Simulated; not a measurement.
Crystal: In2Pt (Damiaoite).

```
Pt In
1.0
     0.00000    3.18200    3.18200
     3.18200    0.00000    3.18200
     3.18200    3.18200    0.00000
Pt In
1 2
Direct
  0.00000 0.00000 0.00000
  0.75000 0.75000 0.75000
  0.25000 0.25000 0.25000
```

| Quantity | Value |
| --- | --- |
| Program | unnamed code |
| Task | relaxation of cell and atoms |
| Functional | BLYP |
| Potentials or basis | built-in PAW |
| Cutoff | 420 eV (not typed: the program's choice for these potentials) |
| k mesh | 7 × 7 × 7 |
| Occupations | fermi-dirac, width 0.05 eV |
| Spin | no spin polarisation |

At the start: volume 21.48 Å³/atom.

Q: Where does the relaxation end?

A: It ends after 5 steps and the volume is 24.35 Å³/atom (+13.4 %); space group Fm-3m (No. 225, to 0.05 Å).

The path:
| step | energy change (eV) | largest force (eV/Å) | volume (Å³) |
| --- | --- | --- | --- |
| 1 | 0.0000 | 0.0000 | 64.44 |
| 2 | -0.2581 | 0.0000 | 74.33 |
| 3 | -0.2615 | 0.0000 | 73.51 |
| 4 | -0.2621 | 0.0000 | 73.04 |
| 5 | -0.2641 | 0.0000 | 73.04 |

Final structure:
```xyz
3
Lattice="0.0000 3.3178 3.3178 3.3178 0.0000 3.3178 3.3178 3.3178 0.0000" Properties=species:S:1:pos:R:3 pbc="T T T"
Pt    0.0000    0.0000    0.0000
In    4.9766    4.9766    4.9766
In    1.6589    1.6589    1.6589
```

Caveat: the plane-wave basis is chosen anew once the cell has moved, so the energies of steps on either side of that aren't comparable; the volume moved by +13 % from the deposited cell, more than functionals usually miss; the PAW data sets come from PBE, with cores solved anew for the run's functional, which leaves a small shift of forces and pressure.

A run of the BLYP cell relaxation behind this (3 atoms in its input) took 8 s (wall time) on one thread of Intel Xeon at 2.3 GHz, with a peak memory of 0.4 GiB. Launch command: `dft run input.yaml --threads 1 --pin off --max-ram 3584MiB --backend cpu --events-out ev --progress --plain --runs-dir out`. The host was shared with other jobs. The program was a development build.
